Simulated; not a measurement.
AlGaN₂: from supercell energies to defect levels (H interstitial)

These are results of DFT PBE, scalar-relativistic, plane waves, PAW, not measurements. (420 eV cutoff, 4×4×4 k-mesh, Gaussian smearing of 0.01 eV, collinear spin in charge 0 alone)

Host crystal, relaxed:

```
Al Ga N
1.0
     3.17222    0.00000    0.00000
    -1.58611    2.74722    0.00000
     0.00000    0.00000    5.14278
Al Ga N
1 1 2
Direct
  0.00000 0.00000 0.99930
  0.66667 0.33333 0.49727
  0.66667 0.33333 0.11166
  0.00000 0.00000 0.62817
```

The H interstitial was set at (0.312, 0.625, 0.292) of the host cell, in a supercell of 16 sites (179 Å³), relaxed at fixed cell in each charge q. In charge +1 some atom moved by up to 0.8 Å, so the relaxed defect can differ in kind from the start: near the site, 2 N at 2.00 Å, 2 Ga at 2.07 Å, 1 N at 2.15 Å, 1 Ga at 2.21 Å, 1 Al at 2.28 Å became 2 N at 1.44 Å, 1 Al at 1.74 Å (charge +1). The host's Kohn–Sham gap is 2.69 eV and its static dielectric constant 9.7 (mean). For each charge: the supercell's free energy over the neutral one with q electrons exchanged at the valence band top, F(q) − F(0) + qE_v; the image-charge term; and the term that aligns the potential far from the defect with the host's.

| q | F(q) − F(0) + qE_v (eV) | image charge (eV) | alignment (eV) |
| --- | --- | --- | --- |
| +1 | -2.355 | 0.372 | 0.017 |
| 0 | 0.000 | 0.000 | 0.000 |
| -1 | 1.485 | 0.372 | -0.141 |

Question: Add the terms and find the levels between neighbouring charges, ε(q/q′) = [A(q′) − A(q)]/(q − q′), with and without the two corrections.

Answer: A(q): -1.967 eV for +1, 0.000 eV for 0, 1.716 eV for -1.
| level | corrected (eV over E_v) | uncorrected (eV) |
| --- | --- | --- |
| (+1/0) | 1.97 | 2.36 |
| (0/-1) | 1.72 | 1.49 |

As a check, a point charge in a simple cubic cell of this volume has q²αe²/(2εL) = 0.373 q² eV (e² = 14.40 eV Å, α = 2.837, L = 5.64 Å); the shape of the real cell and the anisotropy of ε can change it somewhat. The term grows as q², so it pushes donor levels down and acceptor levels up. The program doubts the alignment for q = -1, so levels beside it are uncertain by about that term.

Question: Which of these charges is lowest with the Fermi level at the valence band top, at mid-gap and at the conduction band bottom?

Answer: The line A(q) + qE_F that lies lowest gives the charge: +1 at E_F = 0.00 eV, +1 at E_F = 1.34 eV, -1 at E_F = 2.69 eV. The level (+1/0) lies above (0/-1), so charge 0 is never the lowest: a negative-U pattern, with a direct (+1/-1) level at 1.84 eV. Charges beyond those computed could lie lower near the band edges.

Question: The neutral defect forms at 2.93 eV with atoms taken from and returned to the elements. What are the formation energies at those three Fermi levels, and what share of sites would hold the defect at 1200 K with E_F at mid-gap, if the host still stood at that temperature?

Answer: E_f = E_f(0) + A(q) + qE_F = 0.97, 2.31, 1.96 eV. In the dilute limit the share is exp(−E_f/k_BT) = exp(−2.310/0.1034) = 2.0×10⁻¹⁰, leaving out degeneracy and vibrational entropy. This is the H-rich limit; a poorer supply of H, or a competing compound of it, raises E_f. The small cell and the narrow Kohn–Sham gap leave errors of tenths of an eV or more, which change the share by orders of magnitude.

Timing: 8 of the runs behind this took 1.9 s to 1.8 min of wall time each (median 18 s), on 1 to 4 threads of Arm Neoverse V2 or Intel Xeon at 2.5 GHz (Skylake/Cascade Lake), where recorded. Among them: PBE single point (16 atoms), 8.1 s on 4 threads; PBE relaxation (3 runs, 17 atoms), 51 s to 1.8 min each on 4 threads. Launch command of the longest: `dft run input.yaml --threads 4 --pin off --max-ram 10240MiB --backend cpu --events-out ev --progress --plain --runs-dir out`. This isn't a like-for-like benchmark. Some machines were shared with other jobs. The program was a development build.
